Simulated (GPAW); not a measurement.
# InTe (Fm-3m) in GPAW: further runs

One crystal, InTe, is run at these levels: PBE; tasks: single point.

Program: GPAW 26.7.0. These are calculated values, not measurements. Logs are shortened: lines on timing, memory, paths and dates and some standing lists are left out, and cuts for length are marked. The log counts tension as positive stress, the text compression.

## (1) The structure

The structure is cubic, space group Fm-3m (No. 225). The conventional cell has a = 6.160 Å, b = 6.160 Å, c = 6.160 Å, α = 90.00°, β = 90.00°, γ = 90.00°. Te (site symmetry m-3m) is surrounded by 6 In at 3.08 Å. In (site symmetry m-3m) has 6 Te at 3.08 Å as nearest neighbours.

## (2) Single point, PBE

Input file run.py:

```python
from ase.dft.bandgap import bandgap
from ase.io import read, write
from ase.units import Bohr, GPa
from gpaw import GPAW, PW
from gpaw.elf import elf_from_dft_calculation

atoms = read('InTe.xyz')

calc = GPAW(mode=PW(600),
            xc='PBE',
            kpts={'size': (8, 8, 8), 'gamma': True},
            occupations={'name': 'methfessel-paxton', 'order': 0, 'width': 0.016},
            nbands=18,
            convergence={'density': 1e-05, 'energy': 1e-05},
            maxiter=150,
            txt='gpaw.txt')
atoms.calc = calc
energy = atoms.get_potential_energy()
forces = atoms.get_forces()
stress = atoms.get_stress()
calc.write('gs.gpw')
write('result.traj', atoms)
print(f'Energy: {energy:.6f} eV')
print('Forces (eV/A):')
print(forces.round(4))
print('Stress (GPa):', (stress / GPa).round(3))
print('Fermi level:', round(calc.get_fermi_level(), 4), 'eV')
print(f'Gap: {bandgap(calc)[0]:.4f} eV, direct: {bandgap(calc, direct=True)[0]:.4f} eV')

# fields on the real-space grid
write('density.cube', atoms, data=calc.get_pseudo_density() * Bohr**3)
write('potential.cube', atoms, data=calc.get_electrostatic_potential())
write('elf.cube', atoms, data=elf_from_dft_calculation(calc).data)
```

Input file InTe.xyz:

```xyz
2
Lattice="0.0000000000 3.0800000000 3.0800000000 3.0800000000 0.0000000000 3.0800000000 3.0800000000 3.0800000000 0.0000000000" Properties=species:S:1:pos:R:3 pbc="T T T"
Te     3.0800000000      3.0800000000      3.0800000000
In     0.0000000000      0.0000000000      0.0000000000
```

Potentials or basis: GPAW PAW data sets (gpaw-data 1.2.1), pw.

Started as:

```bash
$ OMP_NUM_THREADS=1 python run.py
```

gpaw.txt:

```text
__  _  _
 | _ |_)|_||  |
 |__||  | ||/\| - 26.7.0

Input parameters:
  mode=PW(ecut=600.0),
  convergence={'density': 1e-05, 'energy': 1e-05},
  kpts=MonkhorstPack(size=(8, 8, 8), gamma=True),
  maxiter=150,
  nbands=18,
  occupations=Occupations(name='methfessel-paxton', order=0, width=0.016),
  xc=XC(name='PBE')

Diagonalizing LCAO Hamiltonian
Converting LCAO to pw mode

                Te

       In

Atoms  # Å, Bohr magnetons
|   | symbol |        x |        y |        z |    initial magnetic moments |
|---|--------|----------|----------|----------|-----------------------------|
| 0 |     Te | 3.080000 | 3.080000 | 3.080000 | ( 0.0000,  0.0000,  0.0000) |
| 1 |     In | 0.000000 | 0.000000 | 0.000000 | ( 0.0000,  0.0000,  0.0000) |

Unit cell  # Å
| periodic |        x |        y |        z |  lengths |    angles |
|----------|----------|----------|----------|----------|-----------|
|      yes | 0.000000 | 3.080000 | 3.080000 | 4.355778 | 60.000000 |
|      yes | 3.080000 | 0.000000 | 3.080000 | 4.355778 | 60.000000 |
|      yes | 3.080000 | 3.080000 | 0.000000 | 4.355778 | 60.000000 |

Number of symmetries: 48
Symmetry operations  # r_c * U_cc + t_c -> r_c
|    | kind |            matrix            |
|----|------|------------------------------|
|  0 |  σ   |  1, 0, 0,  1, 0,-1,  1,-1, 0 |
|  1 |  C2  |  1, 0, 0,  1,-1, 0,  1, 0,-1 |
|  2 |  E   |  1, 0, 0,  0, 1, 0,  0, 0, 1 |
|  3 |  σ   |  1, 0, 0,  0, 0, 1,  0, 1, 0 |
|  4 |  C4  |  1, 0,-1,  1, 0, 0,  1,-1, 0 |
|  5 |  S6  |  1, 0,-1,  1,-1, 0,  1, 0, 0 |
|  6 |  σ   |  1, 0,-1,  0, 1,-1,  0, 0,-1 |
|  7 |  C3  |  1, 0,-1,  0, 0,-1,  0, 1,-1 |
|  8 |  S6  |  1,-1, 0,  1, 0, 0,  1, 0,-1 |
|  9 |  C4  |  1,-1, 0,  1, 0,-1,  1, 0, 0 |
| 10 |  C3  |  1,-1, 0,  0,-1, 1,  0,-1, 0 |
| 11 |  σ   |  1,-1, 0,  0,-1, 0,  0,-1, 1 |
| 12 |  σ   |  0, 1, 0,  1, 0, 0,  0, 0, 1 |
| 13 |  C4  |  0, 1, 0,  0, 1,-1, -1, 1, 0 |
| 14 |  C3  |  0, 1, 0,  0, 0, 1,  1, 0, 0 |
| 15 |  S6  |  0, 1, 0, -1, 1, 0,  0, 1,-1 |
| 16 |  C2  |  0, 1,-1,  1, 0,-1,  0, 0,-1 |
| 17 |  σ   |  0, 1,-1,  0, 1, 0, -1, 1, 0 |
| 18 |  S4  |  0, 1,-1,  0, 0,-1,  1, 0,-1 |
| 19 |  C4  |  0, 1,-1, -1, 1, 0,  0, 1, 0 |
| 20 |  C3  |  0, 0, 1,  1, 0, 0,  0, 1, 0 |
| 21 |  σ   |  0, 0, 1,  0, 1, 0,  1, 0, 0 |
| 22 |  S6  |  0, 0, 1,  0,-1, 1, -1, 0, 1 |
| 23 |  C4  |  0, 0, 1, -1, 0, 1,  0,-1, 1 |
| 24 |  S4  |  0, 0,-1,  1, 0,-1,  0, 1,-1 |
| 25 |  C3  |  0, 0,-1,  0, 1,-1,  1, 0,-1 |
| 26 |  C2  |  0, 0,-1,  0,-1, 0, -1, 0, 0 |
| 27 |  S6  |  0, 0,-1, -1, 0, 0,  0,-1, 0 |
| 28 |  S4  |  0,-1, 1,  1,-1, 0,  0,-1, 0 |
| 29 |  C4  |  0,-1, 1,  0, 0, 1, -1, 0, 1 |
| 30 |  C2  |  0,-1, 1,  0,-1, 0,  1,-1, 0 |
| 31 |  σ   |  0,-1, 1, -1, 0, 1,  0, 0, 1 |
| 32 |  C3  |  0,-1, 0,  1,-1, 0,  0,-1, 1 |
| 33 |  S6  |  0,-1, 0,  0, 0,-1, -1, 0, 0 |
| 34 |  S4  |  0,-1, 0,  0,-1, 1,  1,-1, 0 |
| 35 |  C2  |  0,-1, 0, -1, 0, 0,  0, 0,-1 |
| 36 |  C2  | -1, 1, 0,  0, 1, 0,  0, 1,-1 |
| 37 |  S6  | -1, 1, 0,  0, 1,-1,  0, 1, 0 |
| 38 |  S4  | -1, 1, 0, -1, 0, 1, -1, 0, 0 |
| 39 |  C3  | -1, 1, 0, -1, 0, 0, -1, 0, 1 |
| 40 |  S6  | -1, 0, 1,  0, 0, 1,  0,-1, 1 |
| 41 |  C2  | -1, 0, 1,  0,-1, 1,  0, 0, 1 |
| 42 |  C3  | -1, 0, 1, -1, 1, 0, -1, 0, 0 |
| 43 |  S4  | -1, 0, 1, -1, 0, 0, -1, 1, 0 |
| 44 |  C2  | -1, 0, 0,  0, 0,-1,  0,-1, 0 |
| 45 |  i   | -1, 0, 0,  0,-1, 0,  0, 0,-1 |
| 46 |  σ   | -1, 0, 0, -1, 1, 0, -1, 0, 1 |
| 47 |  C2  | -1, 0, 0, -1, 0, 1, -1, 1, 0 |

BZ-sampling:
  Number of BZ points: 512
  Number of IBZ points: 29

  Monkhorst-Pack size: [8, 8, 8]
  Monkhorst-Pack shift: [0.0625, 0.0625, 0.0625]

K-points  # in reciprocal-cell coordinates
|     |                                coordinates |     weight |
|-----|--------------------------------------------|------------|
|   0 | (  0.00000000,   0.00000000,   0.00000000) | 0.00195312 |
|   1 | (  0.12500000,   0.12500000,   0.00000000) | 0.01171875 |
|   2 | (  0.12500000,   0.12500000,   0.12500000) | 0.01562500 |
|   3 | (  0.25000000,   0.12500000,   0.12500000) | 0.02343750 |
|   4 | (  0.25000000,   0.25000000,   0.00000000) | 0.01171875 |
|   5 | (  0.25000000,   0.25000000,   0.12500000) | 0.04687500 |
|   6 | (  0.25000000,   0.25000000,   0.25000000) | 0.01562500 |
|   7 | (  0.37500000,   0.25000000,  -0.37500000) | 0.04687500 |
|   8 | (  0.37500000,   0.25000000,   0.12500000) | 0.04687500 |
|   9 | (  0.37500000,   0.25000000,   0.25000000) | 0.04687500 |
| ... |                                            |            |
|  28 | (  0.50000000,   0.50000000,   0.50000000) | 0.00781250 |

Plane wave coefficients: 1964
Cutoff: 600.0 eV

Spin-components: 1 (collinear spins)
Bands:           18
Projectors:      11
Spin-degeneracy: 2
Datatype:        complex128

Parallelization:
  kpt:    1
  domain: 1
  band:   1

Density:
  Valence electrons: 19.0
  Components: 1
  Grid points: [25 25 25]
  Charge: 0.0  # |e|

Potential:
  Grid points: [25 25 25]

species:
  Te:
    name:    Tellurium
    Z:       52.0
    valence: 6
    core:    46
    charge:  0.0  # [|e|]
    compensation charges:
      type: gauss
      rc: 0.36  # [Å]
      lmax: 2
    cutoffs:
      filter: 2.09  # [Å]
      core: 3.17  # [Å]
    projectors
    | kind |    occ | energy [eV] | rcut [Å] |
    |------|--------|-------------|----------|
    |   5s |  2.000 |     -15.089 |    1.180 |
    |   5p |  4.000 |      -5.955 |    1.196 |
    |    s |        |      12.123 |    1.180 |
    |    p |        |      21.256 |    1.196 |
    |    d |        |       0.000 |    1.238 |

    Using partial waves for Te as LCAO basis

  In:
    name:    Indium
    Z:       49.0
    valence: 13
    core:    36
    charge:  0.0  # [|e|]
    compensation charges:
      type: gauss
      rc: 0.36  # [Å]
      lmax: 2
    cutoffs:
      filter: 2.09  # [Å]
      core: 2.48  # [Å]
    projectors
    | kind |    occ | energy [eV] | rcut [Å] |
    |------|--------|-------------|----------|
    |   5s |  2.000 |      -8.203 |    1.185 |
    |   5p |  1.000 |      -2.521 |    1.244 |
    |   4d | 10.000 |     -18.629 |    1.148 |
    |    s |        |      19.008 |    1.185 |
    |    p |        |      24.691 |    1.244 |
    |    d |        |       8.583 |    1.148 |

    Using partial waves for In as LCAO basis

Reference energy: -344766.103094  # eV

eigensolver:
  PPCG
  Converge bands: occupied
  niter=2

density mixing:
  MSR1-Mixer
  Pratt-step length: 0.05
  Maximum mixing coefficient: 0.75
  Old densities: 10
  SVD Regularization: 0.005
  Good broyden scale: 1.0
  Trust region scale: 1.0
  Backstep threshold: 4.0
  History deletion threshold: 6.0
  Fourier metric: weight=20.0, sigma=0.015

occupation numbers:
  Methfessel-Paxton:
    width: 0.0160  # eV
    order: 0

poisson solver:
  ecut: 4800.0  # eV

xc functional:
  name: PBE with 2 nearest neighbor stencil

convergence criteria:
- Maximum integral of absolute [dens]ity change: 1e-05 electrons / valence electron
- Maximum [total energy] change in last 3 cyles: 1e-05 eV / valence electron
- Maximum integral of absolute [eigenst]ate change: 4e-08 eV^2 / valence electron
maximum number of iterations: 150

SCF iterations
|iter     | |      energy | eigst |  dens |
|---------|-|-------------|-------|-------|
|iter:   1| |   -6.575286 | -0.29 |       |
|iter:   2| |   -6.568018 | -2.33 | -1.45 |
|iter:   3| |   -6.531083 | -2.39 | -1.48 |
|iter:   4| |   -6.532332 | -3.59 | -2.06 |
|iter:   5| |   -6.532597 | -4.65 | -2.59 |
|iter:   6| |   -6.532617 | -5.99 | -3.20 |
|iter:   7| |   -6.532617c| -7.57c| -4.07 |
|iter:   8| |   -6.532617c| -7.50c| -4.67 |
|iter:   9| |   -6.532617c| -8.50c| -5.84c|

Converged in 9 steps
Energy contributions relative to reference atoms: (reference = -344766.103094)

Energy contributions:
  Kinetic:          22.473313
  Coulomb:         -20.938476
  Zero:              0.301187
  External:          0.000000
  Xc:               -8.368239
  Entropy:          -0.000806
  Spinorbit:         0.000000
  ----------------------------
  Free energy:      -6.533020
  Extrapolated:     -6.532617

dipole moment: (-20.745976, -20.745976, -20.745976)  # |e|*Ang

Fermi level: 6.808
Eigenvalues  # (at kpt = [0.000, 0.000, 0.000])
| band index |      eig [eV] | occ [0-2] |
|------------|---------------|-----------|
|          0 |        -7.942 |     2.000 |
|        ... |               |           |
|          2 |        -7.917 |     2.000 |
|          3 |        -7.917 |     2.000 |
|          4 |        -7.917 |     2.000 |
|          5 |        -5.934 |     2.000 |
|          6 |         4.478 |     2.000 |
|          7 |         5.030 |     2.000 |
[... 8 lines left out ...]
|         16 |        13.910 |     0.000 |
|         17 |        14.791 |     0.000 |

No gap
No difference between direct/indirect transitions

Forces  # eV/Ang
|       x |        y |        z |
|---------|----------|----------|
| 0.00000 |  0.00000 |  0.00000 |  # Te   0
| 0.00000 | -0.00000 | -0.00000 |  # In   1

Stress tensor  # eV/Ang^3
|         x |         y |         z |
|-----------|-----------|-----------|
| -0.016508 |  0.000000 |  0.000000 |
|  0.000000 | -0.016508 |  0.000000 |
|  0.000000 |  0.000000 | -0.016508 |

# Writing to gs.gpw (mode='')
```

It took 16 s on 1 thread of Arm Neoverse V1, shared host; peak memory 0.17 GiB.

What came out:

```yaml
Free_energy: -6.5330 eV
Pressure: 2.6 GPa
Band_gap_on_the_k_mesh: none (metal or under the smearing width)
```

## (3) Single point, PBE

Input file run.py:

```python
from ase.dft.bandgap import bandgap
from ase.io import read, write
from ase.units import GPa
from gpaw import GPAW, PW

atoms = read('POSCAR')

calc = GPAW(mode=PW(600),
            xc='PBE',
            kpts={'size': (8, 8, 8), 'gamma': True},
            occupations={'name': 'methfessel-paxton', 'order': 0, 'width': 0.017},
            nbands=18,
            convergence={'density': 1e-05, 'energy': 1e-05},
            maxiter=150,
            txt='gpaw.txt')
atoms.calc = calc
energy = atoms.get_potential_energy()
forces = atoms.get_forces()
stress = atoms.get_stress()
calc.write('gs.gpw')
write('result.traj', atoms)
print(f'Energy: {energy:.6f} eV')
print('Forces (eV/A):')
print(forces.round(4))
print('Stress (GPa):', (stress / GPa).round(3))
print('Fermi level:', round(calc.get_fermi_level(), 4), 'eV')
print(f'Gap: {bandgap(calc)[0]:.4f} eV, direct: {bandgap(calc, direct=True)[0]:.4f} eV')
```

Input file POSCAR:

```
InTe
1.0
    0.0000000000      3.0800000000      3.0800000000
    3.0800000000      0.0000000000      3.0800000000
    3.0800000000      3.0800000000      0.0000000000
Te In
1 1
Direct
    0.5000000000      0.5000000000      0.5000000000
    0.0000000000      0.0000000000      0.0000000000
```

Potentials or basis: GPAW PAW data sets (gpaw-data 1.2.1), pw.

Started as:

```bash
$ OMP_NUM_THREADS=1 python run.py
```

Run time: 15 s. Hardware: 1 thread of Arm Neoverse V1, shared host; peak memory 0.17 GiB.

Results (log left out):

| Property | Result |
| --- | --- |
| Free energy | -6.5331 eV |
| Pressure | 2.6 GPa |
| Band gap on the k mesh | none (metal or under the smearing width) |

Levels at points of the mesh, in eV from the Fermi level:
```
           k point  band 7  band 8  band 9  band 10  band 11  band 12  band 13  band 14
(0.00, 0.00, 0.00)   -2.33   -1.78   -1.78    -1.78     5.17     5.17     5.17     5.45
(0.50, 0.50, 0.00)   -5.40   -4.13   -3.42    -3.42     2.65     6.77     6.77     7.96
(0.50, 0.50, 0.50)   -7.12   -1.51   -1.51     1.00     1.81     1.81     2.01     8.59
```

## (4) Single point, PBE

Edit run.py of step 3 so:

```diff
@@ -1,3 +1,4 @@
+from ase import Atoms
 from ase.dft.bandgap import bandgap
-from ase.io import read, write
+from ase.io import write
 from ase.units import GPa
@@ -5,3 +6,9 @@
 
-atoms = read('POSCAR')
+atoms = Atoms(['Te', 'In'],
+              cell=[[0.0, 3.08, 3.08],
+                    [3.08, 0.0, 3.08],
+                    [3.08, 3.08, 0.0]],
+              scaled_positions=[[0.5, 0.5, 0.5],
+                                [0.0, 0.0, 0.0]],
+              pbc=True)
 
@@ -10,3 +17,3 @@
             kpts={'size': (8, 8, 8), 'gamma': True},
-            occupations={'name': 'methfessel-paxton', 'order': 0, 'width': 0.017},
+            occupations={'name': 'methfessel-paxton', 'order': 0, 'width': 0.018000000000000002},
             nbands=18,
```

Potentials or basis: GPAW PAW data sets (gpaw-data 1.2.1), pw.

Started as:

```bash
$ OMP_NUM_THREADS=1 python run.py
```

gpaw.txt:

```text
__  _  _
 | _ |_)|_||  |
 |__||  | ||/\| - 26.7.0

Input parameters:
  mode=PW(ecut=600.0),
  convergence={'density': 1e-05, 'energy': 1e-05},
  kpts=MonkhorstPack(size=(8, 8, 8), gamma=True),
  maxiter=150,
  nbands=18,
  occupations=Occupations(name='methfessel-paxton', order=0, width=0.018000000000000002),
  xc=XC(name='PBE')

Diagonalizing LCAO Hamiltonian
Converting LCAO to pw mode

                Te

       In

Atoms  # Å, Bohr magnetons
|   | symbol |        x |        y |        z |    initial magnetic moments |
|---|--------|----------|----------|----------|-----------------------------|
| 0 |     Te | 3.080000 | 3.080000 | 3.080000 | ( 0.0000,  0.0000,  0.0000) |
| 1 |     In | 0.000000 | 0.000000 | 0.000000 | ( 0.0000,  0.0000,  0.0000) |

Unit cell  # Å
| periodic |        x |        y |        z |  lengths |    angles |
|----------|----------|----------|----------|----------|-----------|
|      yes | 0.000000 | 3.080000 | 3.080000 | 4.355778 | 60.000000 |
|      yes | 3.080000 | 0.000000 | 3.080000 | 4.355778 | 60.000000 |
|      yes | 3.080000 | 3.080000 | 0.000000 | 4.355778 | 60.000000 |
[... 198 lines left out ...]

Converged in 9 steps
Energy contributions relative to reference atoms: (reference = -344766.103094)

Energy contributions:
  Kinetic:          22.466447
  Coulomb:         -20.932103
  Zero:              0.301205
  External:          0.000000
  Xc:               -8.367760
  Entropy:          -0.000911
  Spinorbit:         0.000000
  ----------------------------
  Free energy:      -6.533121
  Extrapolated:     -6.532666

dipole moment: (-20.745982, -20.745982, -20.745982)  # |e|*Ang

Fermi level: 6.807
Eigenvalues  # (at kpt = [0.000, 0.000, 0.000])
| band index |      eig [eV] | occ [0-2] |
|------------|---------------|-----------|
|          0 |        -7.942 |     2.000 |
|        ... |               |           |
|          2 |        -7.917 |     2.000 |
|          3 |        -7.917 |     2.000 |
|          4 |        -7.917 |     2.000 |
|          5 |        -5.934 |     2.000 |
|          6 |         4.478 |     2.000 |
|          7 |         5.030 |     2.000 |
[... 8 lines left out ...]
|         16 |        13.910 |     0.000 |
|         17 |        14.791 |     0.000 |

No gap
No difference between direct/indirect transitions

Forces  # eV/Ang
|       x |       y |        z |
|---------|---------|----------|
| 0.00000 | 0.00000 |  0.00000 |  # Te   0
| 0.00000 | 0.00000 | -0.00000 |  # In   1

Stress tensor  # eV/Ang^3
|         x |         y |         z |
|-----------|-----------|-----------|
| -0.016489 |  0.000000 |  0.000000 |
|  0.000000 | -0.016489 | -0.000000 |
|  0.000000 | -0.000000 | -0.016489 |

# Writing to gs.gpw (mode='')
```

stdout:

```text
Energy: -6.532666 eV
Forces (eV/A):
[[ 0.  0.  0.]
 [ 0.  0. -0.]]
Stress (GPa): [-2.642 -2.642 -2.642 -0.     0.     0.   ]
Fermi level: 6.807 eV
Gap: 0.0000 eV, direct: 0.0000 eV
```

Wall time 15 s (1 thread of Arm Neoverse V1, shared host); peak memory 0.17 GiB.

Results:

- Free energy: -6.5331 eV
- Pressure: 2.6 GPa
- Band gap on the k mesh: none (metal or under the smearing width)

Levels at points of the mesh, in eV from the Fermi level:
```csv
k point,band 7,band 8,band 9,band 10,band 11,band 12
"(0.00, 0.00, 0.00)",-2.33,-1.78,-1.78,-1.78,5.17,5.17
"(0.50, 0.50, 0.00)",-5.40,-4.13,-3.42,-3.42,2.65,6.77
"(0.50, 0.50, 0.50)",-7.12,-1.51,-1.51,1.00,1.81,1.81
```

Spin-orbit coupling is left out, which matters for the levels of Te.

## (5) Single point, PBE

Input file run.py:

```python
from ase.dft.bandgap import bandgap
from ase.io import read, write
from ase.units import GPa
from gpaw import GPAW, PW

atoms = read('InTe.xyz')

calc = GPAW(mode=PW(600),
            xc='PBE',
            kpts={'size': (8, 8, 8), 'gamma': True},
            occupations={'name': 'methfessel-paxton', 'order': 0, 'width': 0.019000000000000003},
            nbands=18,
            convergence={'density': 1e-05, 'energy': 1e-05},
            maxiter=150,
            txt='gpaw.txt')
atoms.calc = calc
energy = atoms.get_potential_energy()
forces = atoms.get_forces()
stress = atoms.get_stress()
calc.write('gs.gpw')
write('result.traj', atoms)
print(f'Energy: {energy:.6f} eV')
print('Forces (eV/A):')
print(forces.round(4))
print('Stress (GPa):', (stress / GPa).round(3))
print('Fermi level:', round(calc.get_fermi_level(), 4), 'eV')
print(f'Gap: {bandgap(calc)[0]:.4f} eV, direct: {bandgap(calc, direct=True)[0]:.4f} eV')
```

InTe.xyz is that of step 2.

Started as:

```bash
$ OMP_NUM_THREADS=1 python run.py
```

Wall time 16 s (1 thread of Arm Neoverse V1, shared host); peak memory 0.17 GiB.

Results (log left out):

| Quantity | Value |
| --- | --- |
| Free energy | -6.5332 eV |
| Pressure | 2.6 GPa |
| Band gap on the k mesh | none (metal or under the smearing width) |

Levels at points of the mesh, in eV from the Fermi level:
```
           k point  band 5  band 6  band 7  band 8  band 9  band 10  band 11  band 12  band 13  band 14
(0.00, 0.00, 0.00)  -14.72  -12.74   -2.33   -1.78   -1.78    -1.78     5.17     5.17     5.17     5.45
(0.50, 0.50, 0.00)  -14.68  -10.94   -5.40   -4.13   -3.42    -3.42     2.65     6.77     6.77     7.96
(0.50, 0.50, 0.50)  -14.70  -11.57   -7.12   -1.51   -1.51     1.00     1.81     1.81     2.01     8.59
```

## (6) The runs side by side

| smearing | gap on the mesh (eV) | pressure (GPa) |
| --- | --- | --- |
| gaussian 0.016 eV | none | 2.6 |
| gaussian 0.017 eV | none | 2.6 |
| gaussian 0.018 eV | none | 2.6 |
| gaussian 0.019 eV | none | 2.6 |

Alike in all rows: task single point; level PBE; potentials or basis GPAW PAW data sets (gpaw-data 1.2.1), pw; no spin polarisation; cell as given; k mesh 8 × 8 × 8; cutoff (eV) 600.

Every run on the cell as given and a fine mesh finds a metal.

Total energies depend on the potentials used, so only differences within one code and one set of settings carry meaning.
